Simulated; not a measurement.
# 2H-MoS2 monolayer in a perpendicular field

Aim: how the 2H-MoS2 monolayer screens a field along its normal, and what the field does to its bands. A positive field points along +c.

Method: plane-wave DFT, PBE-D3(BJ), built-in PAW, in the first sound run; inputs show where later runs differ.

**Measured values to reproduce.**

For MoS2 (exfoliated monolayer on hBN, 300 K), “Impact of intrinsic and extrinsic imperfections on the electronic and optical properties of MoS2” (2019, arxiv:1905.01242) gives, by optical absorbance, critical point analysis: band gap (quasiparticle gap onset from absorbance critical point analysis) about 2.33 eV [Weak feature in second derivative of Kramers-Kronig-derived dielectric function, assigned …].

## (1) Set-up

The cell holds 3 atoms: 2 S and 1 Mo. Its edges and angles: a = 3.180 Å, b = 3.180 Å, c = 21.263 Å, α = 90.0°, β = 90.0°, γ = 120.0°. Vacuum lies along c.

## (2) Relaxing the slab

The starting cell is a guess, so the in-plane lattice and the atoms are relaxed first, with the slab cut off from its images along the normal. The program lengthens the vector along the normal by itself, so c and the volume that it reports differ from the typed ones.

input.yaml

```yaml
crystal:
  lattice:
    - [3.18, 0.0, 0.0]
    - [-1.59, 2.753960784, 0.0]
    - [0.0, 0.0, 21.262597738]
  atoms:
    - { symbol: S, position: [0.3333333333, 0.6666666667, 0.4232784776] }
    - { symbol: Mo, position: [0.0, 0.0, 0.5] }
    - { symbol: S, position: [0.3333333333, 0.6666666667, 0.5767215224] }
  periodic: [true, true, false]
kpoints:
  mp_grid: { grid: [12, 12, 1] }
hamiltonian:
  xc: pbe
  dispersion: d3bj
scf:
  occupations: { method: fermi_dirac, width: 0.05 }
  convergence: { dr2_threshold: 1.0e-09 }
relax:
  f_tol: 0.004
  max_steps: 90
  cell: {}
output:
  write_potential: true
  write_density: true
  volumetric_format: npy
```

Command:

```console
> dft run input.yaml --threads 2 --pin off --max-ram 3072MiB --backend cpu --events-out ev --progress --plain --runs-dir out
```

Numbers of over 12 decimals in the logs are rounded to 6 here.

What it wrote:

```text
Warning: crystal.periodic: the lattice vector that does not repeat stood 0.000° off the slab's normal, 21.263 Å along it as the deck builds it. The run solves the slab on a vector along the normal, 30.325 Å long, with every atom where it was (on the deck's vector they left 18.00 Å outside them, and the widest stretch free of ions among them is 1.63 Å). A fractional position that the run reports is one of the run's ce [...]
Warning: relax.cell: scf.convergence.dr2_threshold = 1e-9 eV is looser than the 1.70554844551e-10 eV advised for a relaxation that steers and ends on the stress (1e-10 eV for each atom of the cell: 3, times the square of relax.cell.stress_2d_tol = 0.05 N/m over 13.3 Å (the atoms' height at the walk's start and 5 Å past either face), 3.770e-2 GPa, over a crystal's default 0.05). What an SCF threshold leaves in a stress goes as its square root, and in the free energy as the threshold itself, and one threshold admits the most on a small cell: [figures from the program's tests cut] Set scf.convergence.dr2_threshold to 1.70554844551e-10 eV or tighter. [rest of the remark cut]
crystal.periodic: the lattice vector that does not repeat stood 0.000° off the slab's normal, 21.263 Å along it as the deck builds it. The run solves the slab on a vector along the normal, 30.325 Å long, with every atom where it was (on the deck's vector they left 18.00 Å outside them, and the widest stretch free of ions among them is 1.63 Å). A fractional position that the run reports is one of the run's cell, which [...]
Engine: dft, aarch64-unknown-linux-gnu
Pseudopotentials: kind: paw
Pseudopotential: S, paw, valence charge 6, recommended cutoff 420 eV (normal), S.paw
Pseudopotential: Mo, paw, valence charge 14, recommended cutoff 420 eV (normal), Mo.paw
Functional definition: PBE
  parameter kappa = 0.804
  parameter beta = 0.066725
  exchange = pbe_x(kappa = kappa, mu = beta*pi^2/3)
  correlation = pbe_c(beta = beta)
Crystal: 3 atoms, lattice volume = 265.576 Å³
Basis set: ecut = 420 eV, 5225 PW (Γ), exchange–correlation on 48×48×432 points (8 copies of the dense FFT grid, shifted against one another)
Bands: 17, of which v1, the nominal top of the filled ones, is band 13 counted from 1 (12 counted from 0)
Symmetry: 12 space group operations
Space group: P-6m2 (ITA 187), of the structure as read, at distance tolerance 6.4e-5 Å
k-points: 19 of 144 (time reversal used)
Non-local potential: S, projectors of the file, l = 0: 2, l = 1: 2, l = 2: 2
Non-local potential: Mo, projectors of the file, l = 0: 3, l = 1: 2, l = 2: 2, l = 3: 1
PAW form: soft (Blöchl's): semilocal exchange-correlation on the pseudo side does not see the compensation charge
PAW one-centre angular grid: S, 110 points (default); XC on 64 Gauss nodes
PAW one-centre angular grid: Mo, 590 points (default); XC on 64 Gauss nodes
Initial density: superposition of atomic densities (neutral atoms: chi_scale 0, normalization atom), corrected by the library's trained network
Initial wavefunctions: pseudopotential atomic-orbital guess
Functional: x = pbe(κ = 0.804, μ = 0.219515), c = pbe(β = 0.066725)
SCF iter   1: F=—  HF=-6763.655840 eV  |F-HF|=—  |Δ(HF+E_count)|=         —  Δρ=2.44e-3  dr2=5.09e-3  ethr=1.77e-3  ⟨swp⟩=13.8  Hψ=3154  notcnv=0
preconditioner: auto → none  [insulator: Δε(μ)=1.674 eV  Ē_g=7.767 eV  σ=0.050 eV  W_gap=1.00  n_scr=16 (ndim 8)  ℏωp=9.7 eV  f_vac=0.764  D(μ)=0.00/eV (n_scr^D=0)  ε∞_Penn≈2.5]
SCF iter   2: F=—  HF=-6763.663214 eV  |F-HF|=—  |Δ(HF+E_count)|=   7.37e-3  Δρ=1.56e-3  dr2=8.94e-3  ethr=1.96e-5  ⟨swp⟩=3.4  Hψ=1027  notcnv=0
SCF iter   3: F=—  HF=-6763.665470 eV  |F-HF|=—  |Δ(HF+E_count)|=   2.26e-3  Δρ=1.52e-3  dr2=1.50e-2  ethr=1.96e-5  ⟨swp⟩=3.0  Hψ=680  notcnv=0
SCF iter   4: F=—  HF=-6763.664283 eV  |F-HF|=—  |Δ(HF+E_count)|=   1.19e-3  Δρ=6.47e-4  dr2=3.32e-4  ethr=1.96e-5  ⟨swp⟩=2.5  Hψ=477  notcnv=0
SCF iter   5: F=—  HF=-6763.665043 eV  |F-HF|=—  |Δ(HF+E_count)|=   7.60e-4  Δρ=7.71e-5  dr2=3.52e-5  ethr=1.28e-6  ⟨swp⟩=3.3  Hψ=698  notcnv=0
SCF iter   6: F=—  HF=-6763.665048 eV  |F-HF|=—  |Δ(HF+E_count)|=   5.14e-6  Δρ=2.14e-5  dr2=1.70e-6  ethr=1.35e-7  ⟨swp⟩=2.4  Hψ=504  notcnv=0
SCF iter   7: F=—  HF=-6763.665048 eV  |F-HF|=—  |Δ(HF+E_count)|=   2.81e-7  Δρ=5.78e-6  dr2=6.81e-8  ethr=6.55e-9  ⟨swp⟩=2.8  Hψ=677  notcnv=0
SCF iter   8: F=—  HF=-6763.665049 eV  |F-HF|=—  |Δ(HF+E_count)|=   1.14e-7  Δρ=1.35e-6  dr2=2.96e-9  ethr=2.62e-10  ⟨swp⟩=3.3  Hψ=703  notcnv=0
SCF iter   9: F=-6763.665049 eV  HF=-6763.665049 eV  |F-HF|=2.36e-11  |Δ(HF+E_count)|=   4.13e-8  Δρ=2.39e-7  dr2=2.25e-10  ethr=3.85e-12  ⟨swp⟩=12.9  Hψ=2841  notcnv=0
SCF 1 converged in 9 iterations: F = -6763.665049 eV  dr2 = 2.25e-10
  greatest PAW one-centre occupation: 0.998 electrons in one spin orbital (limit 2), on the Mo atom at site 1 (counted from 0), in its partial waves of l = 0
relax step   1: F+E_penalty+E_count = -6763.66504863 eV  Δ(F+E_penalty+E_count) = +0.000e0 eV  max|allowed force component| = 1.241e0 eV/Å  Δτ_max = 0.0000 Å  P = -3.672 N/m  Ω = 265.576 Å³  fix = [c, alpha, beta]  reactions: c -0.000 N/m  (9 SCF iters, accepted)
Crystal: 3 atoms, lattice volume = 265.753 Å³
Initial density: handed on by an earlier stage of this run
Initial wavefunctions: those handed on with the density
iter 1 solved again at ethr=2.15e-4 eV; its pass at ethr=3.10e-3 eV (dr2=5.59e-2 eV) is discarded
SCF iter   1: F=—  HF=-6763.735608 eV  |F-HF|=—  |Δ(HF+E_count)|=         —  Δρ=4.27e-3  dr2=6.72e-2  ethr=2.15e-4  ⟨swp⟩=2.7  Hψ=2881  notcnv=0
eigensolver tolerance schedule calibrated: the retry pair's looser diagonalisation under-reported the residual by θ = 0.17 (0.15/decade); ethr = c·dr2/N_el runs at the constant in force after the calibration composes with the one it found (an armed cap, an earlier calibration), c = 4.7e-2
preconditioner: auto → none  [insulator: Δε(μ)=1.327 eV  Ē_g=8.176 eV  σ=0.050 eV  W_gap=1.00  n_scr=16 (ndim 8)  ℏωp=9.7 eV  f_vac=0.773  D(μ)=0.00/eV (n_scr^D=0)  ε∞_Penn≈2.4]
SCF iter   2: F=—  HF=-6763.753713 eV  |F-HF|=—  |Δ(HF+E_count)|=   1.81e-2  Δρ=5.07e-3  dr2=2.04e-1  ethr=1.21e-4  ⟨swp⟩=3.7  Hψ=827  notcnv=0  recentre
SCF iter   3: F=—  HF=-6763.726310 eV  |F-HF|=—  |Δ(HF+E_count)|=   2.74e-2  Δρ=2.34e-3  dr2=1.78e-2  ethr=1.21e-4  ⟨swp⟩=4.6  Hψ=1035  notcnv=0
SCF iter   4: F=—  HF=-6763.723295 eV  |F-HF|=—  |Δ(HF+E_count)|=   3.01e-3  Δρ=3.45e-4  dr2=1.29e-4  ethr=3.21e-5  ⟨swp⟩=3.2  Hψ=677  notcnv=0
SCF iter   5: F=—  HF=-6763.723304 eV  |F-HF|=—  |Δ(HF+E_count)|=   8.93e-6  Δρ=1.11e-4  dr2=1.71e-5  ethr=2.32e-7  ⟨swp⟩=3.4  Hψ=780  notcnv=0
[...]
Crystal: 3 atoms, lattice volume = 261.434 Å³
Basis set: ecut = 420 eV, 5081 PW (Γ), exchange–correlation on 48×48×432 points (8 copies of the dense FFT grid, shifted against one another)
iter 1 solved again at ethr=4.64e-5 eV; its pass at ethr=3.10e-3 eV (dr2=1.21e-2 eV) is discarded
SCF iter   1: F=—  HF=-6763.766309 eV  |F-HF|=—  |Δ(HF+E_count)|=         —  Δρ=2.01e-3  dr2=1.06e-2  ethr=4.64e-5  ⟨swp⟩=3.3  Hψ=3090  notcnv=0
preconditioner: auto → none  [insulator: Δε(μ)=1.799 eV  Ē_g=8.123 eV  σ=0.050 eV  W_gap=1.00  n_scr=16 (ndim 8)  ℏωp=9.7 eV  f_vac=0.767  D(μ)=0.00/eV (n_scr^D=0)  ε∞_Penn≈2.4]
SCF iter   2: F=—  HF=-6763.766781 eV  |F-HF|=—  |Δ(HF+E_count)|=   4.71e-4  Δρ=1.72e-3  dr2=2.00e-2  ethr=4.08e-5  ⟨swp⟩=3.1  Hψ=684  notcnv=0
SCF iter   3: F=—  HF=-6763.764698 eV  |F-HF|=—  |Δ(HF+E_count)|=   2.08e-3  Δρ=1.03e-3  dr2=5.67e-3  ethr=4.08e-5  ⟨swp⟩=3.2  Hψ=727  notcnv=0
SCF iter   4: F=—  HF=-6763.764002 eV  |F-HF|=—  |Δ(HF+E_count)|=   6.96e-4  Δρ=4.89e-4  dr2=9.67e-4  ethr=2.18e-5  ⟨swp⟩=1.3  Hψ=363  notcnv=0
SCF iter   5: F=—  HF=-6763.763982 eV  |F-HF|=—  |Δ(HF+E_count)|=   1.96e-5  Δρ=9.77e-5  dr2=4.57e-5  ethr=3.72e-6  ⟨swp⟩=3.0  Hψ=573  notcnv=0
SCF iter   6: F=—  HF=-6763.763976 eV  |F-HF|=—  |Δ(HF+E_count)|=   6.30e-6  Δρ=5.99e-5  dr2=2.34e-5  ethr=1.76e-7  ⟨swp⟩=3.5  Hψ=707  notcnv=0
SCF iter   7: F=—  HF=-6763.763980 eV  |F-HF|=—  |Δ(HF+E_count)|=   4.24e-6  Δρ=4.87e-5  dr2=2.20e-5  ethr=8.99e-8  ⟨swp⟩=1.2  Hψ=338  notcnv=0
SCF iter   8: F=—  HF=-6763.763976 eV  |F-HF|=—  |Δ(HF+E_count)|=   4.29e-6  Δρ=2.50e-5  dr2=7.14e-6  ethr=8.45e-8  ⟨swp⟩=1.7  Hψ=393  notcnv=0
SCF iter   9: F=—  HF=-6763.763977 eV  |F-HF|=—  |Δ(HF+E_count)|=   1.36e-6  Δρ=2.12e-6  dr2=5.04e-8  ethr=2.75e-8  ⟨swp⟩=3.1  Hψ=586  notcnv=0
SCF iter  10: F=—  HF=-6763.763976 eV  |F-HF|=—  |Δ(HF+E_count)|=   5.09e-7  Δρ=1.08e-6  dr2=2.07e-9  ethr=1.94e-10  ⟨swp⟩=3.4  Hψ=752  notcnv=0
SCF iter  11: F=—  HF=-6763.763976 eV  |F-HF|=—  |Δ(HF+E_count)|=  2.76e-10  Δρ=1.00e-6  dr2=7.07e-9  ethr=3.85e-12  ⟨swp⟩=12.9  Hψ=2805  notcnv=0
SCF iter  12: F=-6763.763976 eV  HF=-6763.763976 eV  |F-HF|=1.36e-10  |Δ(HF+E_count)|=   1.00e-9  Δρ=2.48e-7  dr2=2.00e-10  ethr=3.85e-12  ⟨swp⟩=8.9  Hψ=2419  notcnv=0
SCF 3 converged in 12 iterations: F = -6763.763976 eV  dr2 = 2.00e-10
relax step   3: F+E_penalty+E_count = -6763.76397645 eV  Δ(F+E_penalty+E_count) = -4.068e-2 eV  max|allowed force component| = 7.428e-2 eV/Å  Δτ_max = 0.0544 Å  P = -0.209 N/m  Ω = 261.434 Å³  energy of the carried Pulay correction = +8.726e-5 eV  fix = [c, alpha, beta]  reactions: c -0.000 N/m  (12 SCF iters, accepted)
[...]
relax step   4: F+E_penalty+E_count = -6763.76428440 eV  Δ(F+E_penalty+E_count) = -3.079e-4 eV  max|allowed force component| = 4.141e-3 eV/Å  Δτ_max = 0.0033 Å  P = -0.011 N/m  Ω = 261.253 Å³  energy of the carried Pulay correction = +9.111e-5 eV  fix = [c, alpha, beta]  reactions: c -0.000 N/m  (7 SCF iters, accepted)
[...]
relax step   5: F+E_penalty+E_count = -6763.76428554 eV  Δ(F+E_penalty+E_count) = -1.142e-6 eV  max|allowed force component| = 2.259e-5 eV/Å  Δτ_max = 0.0002 Å  P = +0.000 N/m  Ω = 261.243 Å³  energy of the carried Pulay correction = +9.132e-5 eV  fix = [c, alpha, beta]  reactions: c +0.000 N/m  (5 SCF iters, accepted)
Initial wavefunctions: pseudopotential atomic-orbital guess (no wavefunctions were taken with the density)
iter 1 solved again at ethr=1.42e-7 eV; its pass at ethr=3.10e-3 eV (dr2=3.69e-5 eV) is discarded
SCF iter   1: F=—  HF=-6763.764189 eV  |F-HF|=—  |Δ(HF+E_count)|=         —  Δρ=1.04e-5  dr2=4.27e-8  ethr=1.42e-7  ⟨swp⟩=6.5  Hψ=4930  notcnv=0
SCF iter   2: F=—  HF=-6763.764189 eV  |F-HF|=—  |Δ(HF+E_count)|=   6.56e-7  Δρ=4.87e-6  dr2=1.13e-8  ethr=1.64e-10  ⟨swp⟩=4.7  Hψ=1010  notcnv=0
SCF iter   3: F=—  HF=-6763.764189 eV  |F-HF|=—  |Δ(HF+E_count)|=   1.32e-8  Δρ=2.47e-6  dr2=4.89e-8  ethr=4.33e-11  ⟨swp⟩=3.2  Hψ=696  notcnv=0  recentre
SCF iter   4: F=—  HF=-6763.764189 eV  |F-HF|=—  |Δ(HF+E_count)|=   6.14e-9  Δρ=1.04e-6  dr2=3.67e-9  ethr=4.33e-11  ⟨swp⟩=2.9  Hψ=546  notcnv=0
SCF iter   5: F=-6763.764189 eV  HF=-6763.764189 eV  |F-HF|=5.09e-11  |Δ(HF+E_count)|=  1.62e-10  Δρ=3.24e-7  dr2=8.28e-11  ethr=3.85e-12  ⟨swp⟩=13.1  Hψ=3108  notcnv=0
SCF 6 converged in 5 iterations: F = -6763.764189 eV  dr2 = 8.28e-11
  Residual-converged pass: ⟨swp⟩=1.1  Hψ=400  notcnv=0  max |occ|·‖R‖ = 7.0e-9 eV (tolerance 1.0e-8 eV)  dr2=8.28e-11  dr2_onsite=1.45e-11  max |Δocc| = 5.6e-20
relax step   6: F+E_penalty+E_count = -6763.76418919 eV  Δ(F+E_penalty+E_count) = +9.635e-5 eV  max|allowed force component| = 5.860e-5 eV/Å  Δτ_max = 0.0000 Å  P = +0.001 N/m  Ω = 261.243 Å³  fix = [c, alpha, beta]  reactions: c +0.000 N/m  stress off target by 9.24e-4 N/m on what of the cell is left free  SCF on the basis re-selected at this cell (its energy is not comparable with the rows above)  (5 SCF iters)
basis re-selected at this cell: Δ(F+E_penalty+E_count) = +9.635e-5 eV, ΔP = +0.001 N/m vs the last step (what re-selecting the basis moved, of the pressure what is left beyond the Pulay correction that the steps carried, after the strain that the cell walked since its last selection, with what the two solves' SCF thresholds leave and, on support functions, any second-order correction that the steps lacked; it is no m [...]
SCF converged after 5 iterations
Free energy (F): -6763.764189 eV
Harris-Foulkes:  -6763.764189 eV  (|F-HF|=5.09e-11)
Internal energy: -6763.764189 eV  (E = F + TS)
E sigma→0 (E₀):  -6763.764189 eV
Fermi energy:    -5.027372 eV
--- Per-component energies (eV) ---
  E_band       = -575.831922
  E_kinetic    = 656.248010
  E_local      = -45455.523119  (includes V_loc(G=0)·N_el)
  E_nonlocal   = 199.139506
  E_hartree    = 22291.348062
  E_xc         = -378.541047
  E_vxc        = -405.026635  (∫ρ·V_xc dr)
  E_paw        = -4401.550970  (= ΣΔE_a)
  E_vpaw       = -153.366584  (= ΣTr[D̂ρ^β])
  E_aug_tail   = 0.000039  (compensation charges beyond the density's cutoff)
  E_ewald      = 20326.072609
  E_disp       = -0.957281  (pairwise vdW)
  E_smearing   = -0.000000  (= −TS)
  E_closure    = -0.000000  (closes the sum)
  Σ components = -6763.764189   (vs F -6763.764189, Δ=0.00e0)
--- Forces (eV/Å), atoms counted from 1 ---
  atom   1  S      0.00000000    -0.00000000    -0.00005860
  atom   2  Mo     0.00000000    -0.00000000    -0.00000000
  atom   3  S      0.00000000    -0.00000000     0.00005860
  max |Σ_I F_I| component: 2.22e-16 eV/Å
--- 2D stress c σ (N/m, compression-positive) ---
        0.000924       0.000000      -0.000000
        0.000000       0.000924      -0.000000
       -0.000000      -0.000000       0.000000
  P = ½ c Tr σ = 0.0009 N/m
--- Band table (eV; the first three rows and the last of 19) ---
  k-point 0: bands = [... 9 lower, -7.7731, -7.3686, -7.3686, -6.0020, -3.0807, -3.0807, -2.8444, -2.8444]
  k-point 1: bands = [... 9 lower, -8.2250, -7.5374, -7.0815, -6.0452, -3.2195, -3.1413, -2.9637, -2.8979]
  k-point 2: bands = [... 9 lower, -8.0736, -7.9340, -7.0101, -6.2590, -3.6121, -3.2788, -3.2391, -2.4821]
  k-point 18: bands = [... 9 lower, -9.4712, -8.8378, -8.1194, -5.9204, -4.1433, -2.8844, -2.3041, -0.9168]
  the weakly bound empty levels are not read free of the cell's end (no_gap_told)
--- Relaxed structure (5 steps of the walk, 5 accepted, 1 SCFs on fresh bases) ---
  F+E_penalty+E_count = -6763.76418919 eV   max|allowed force component| = 5.860e-5 eV/Å   (the final SCF, on the basis selected at the relaxed cell)
  cell:  # Å, volume = 261.2431 Å³
    - [3.153953, -1.44588266341021e-18, 0]
    - [-1.576977, 2.731404, 0]
    - [0, 0, 30.325195]
  atoms:
    - { symbol: S, position: [0.333333, 0.666667, 0.298888] }
    - { symbol: Mo, position: [-4.934324553817781e-17, -2.467162276908891e-17, 0.350576] }
    - { symbol: S, position: [0.333333, 0.666667, 0.402265] }
```

The job ended after 53 s (2 threads of Arm Neoverse N1, shared host; peak memory 0.48 GiB).

Relaxation path:

| step | energy less that of the first step (eV) | largest force component (eV/Å) | volume (Å³) |
| --- | --- | --- | --- |
| 1 | 0.0000 | 1.2410 | 265.58 |
| 2 | -0.0583 | 0.8339 | 265.75 |
| 3 | -0.0989 | 0.0743 | 261.43 |
| 4 | -0.0992 | 0.0041 | 261.25 |
| 5 | -0.0992 | 0.0000 | 261.24 |
| 6* | -0.0991 | 0.0001 | 261.24 |

Relaxation steps marked * repeat the geometry before them on a plane-wave basis chosen anew for their cell, so energy and pressure can jump there.

The run keeps the 12 symmetry operations that it works with, so distortions that break them were not tested.

| cell as run | before | after | change |
| --- | --- | --- | --- |
| a (Å) | 3.180 | 3.154 | -0.8 % |
| b (Å) | 3.180 | 3.154 | -0.8 % |

The atoms that moved most (Å, along periodic axes as changes of fractional coordinates times the final cell, across vacuum about the mean position):

| atom | dx | dy | dz | length |
| --- | --- | --- | --- | --- |
| S3 | 0.000 | 0.000 | -0.064 | 0.064 |
| S1 | 0.000 | 0.000 | 0.064 | 0.064 |

The relaxed structure:

```xyz
3
Lattice="3.1540 0.0000 0.0000 -1.5770 2.7314 0.0000 0.0000 0.0000 30.3252" Properties=species:S:1:pos:R:3
S     0.0000    1.8209    9.0638
Mo    0.0000    0.0000   10.6313
S     0.0000    1.8209   12.1988
```

The lattice constant a goes from 3.180 to 3.154 Å.

(Part 1 of 3 ends here.)

[Logs are printed without paths, hosts, clocks, repeated set-up lines and the standing remarks that a program may print on its own settings, such as how far it seeks lower states.]

[Hosts, paths, dates, database ids (printed as entryN), source tags and the programs' standing remarks are cut or masked in the printed files.]

[Maps of the electrostatic potential energy from the program leave out the sawtooth potential of an applied field or a dipole correction, so their vacuum need not be flat; planar profiles and work functions include it.]
